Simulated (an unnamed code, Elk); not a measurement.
# Where the states of Al lie

```
Al
1.0
     0.00000    2.02398    2.02398
     2.02398    0.00000    2.02398
     2.02398    2.02398    0.00000
Al
1
Direct
  0.00000 0.00000 0.00000
```

The cell is COD entry 4313206, as deposited and not checked against the literature; nothing was relaxed.

All numbers below come from DFT, PBE, all-electron APW+lo, Dirac cores, scalar-relativistic bands in Elk 11.2.3 with local patches.

Settings: a Γ-centred 12×12×12 k mesh, Fermi–Dirac smearing of 0.0272 eV, R·Kmax = 8 on the mean sphere radius, lmax = 10, no spin polarisation; local orbitals for empty d or f shells were added to the species files; the unnamed code's LAPW agrees with Elk's plain run of this crystal in finding no gap (where the two part, Elk's levels and gaps are left out).

States per eV and cell, averaged over 0.4 eV, from -9.8 to 5.9 eV, with energies (bin centres) from the Fermi level; empty bins are left out. The partial columns, the largest 4 alone, are parts inside the muffin-tin spheres by angular momentum, or the part between the spheres (interstitial), summed over atoms of an element.

```csv
E (eV),total,interstitial,Al p,Al s,Al d
-9.7,0.13,0.08,0.01,0.05,0.00
-9.3,0.15,0.09,0.01,0.05,0.00
-8.9,0.17,0.10,0.01,0.06,0.00
-8.5,0.18,0.11,0.01,0.06,0.00
-8.1,0.20,0.12,0.02,0.06,0.00
-7.7,0.21,0.13,0.02,0.06,0.00
-7.4,0.22,0.13,0.03,0.06,0.00
-7.0,0.23,0.14,0.03,0.06,0.00
-6.6,0.25,0.15,0.03,0.06,0.00
-6.2,0.26,0.16,0.04,0.06,0.00
-5.8,0.28,0.17,0.04,0.06,0.00
-5.4,0.31,0.18,0.05,0.07,0.01
-5.0,0.33,0.20,0.06,0.06,0.01
-4.7,0.34,0.20,0.07,0.06,0.01
-4.3,0.33,0.20,0.07,0.05,0.01
-3.9,0.30,0.18,0.07,0.05,0.01
-3.5,0.32,0.19,0.07,0.05,0.01
-3.1,0.38,0.23,0.09,0.05,0.01
-2.7,0.39,0.23,0.09,0.05,0.01
-2.3,0.35,0.21,0.08,0.05,0.01
-2.0,0.30,0.17,0.06,0.05,0.01
-1.6,0.29,0.17,0.06,0.04,0.02
-1.2,0.39,0.23,0.09,0.05,0.02
-0.8,0.49,0.29,0.11,0.06,0.03
-0.4,0.44,0.26,0.09,0.05,0.03
0.0,0.34,0.20,0.07,0.04,0.03
0.4,0.33,0.19,0.07,0.04,0.03
0.7,0.41,0.24,0.08,0.05,0.03
1.1,0.47,0.27,0.10,0.06,0.04
1.5,0.44,0.26,0.09,0.05,0.04
1.9,0.43,0.25,0.09,0.05,0.04
2.3,0.43,0.25,0.09,0.05,0.04
2.7,0.45,0.25,0.09,0.06,0.04
3.1,0.47,0.26,0.10,0.06,0.05
3.4,0.48,0.27,0.10,0.06,0.05
3.8,0.48,0.27,0.11,0.06,0.05
4.2,0.49,0.27,0.11,0.06,0.05
4.6,0.52,0.28,0.12,0.06,0.05
5.0,0.55,0.29,0.14,0.06,0.05
5.4,0.59,0.32,0.16,0.05,0.05
5.8,0.61,0.32,0.18,0.05,0.05
```

Which of the resolved shells contributes most within 0.3 eV of the Fermi level?

Al p, with 22 % of all states there; Al s follows with 12 %.

Wall time: unnamed code, 3.3 s on one thread of Intel Xeon Platinum 8488C (Sapphire Rapids). Time covers all that its run computed. The hosts were shared with other jobs. The unnamed code was a development build.
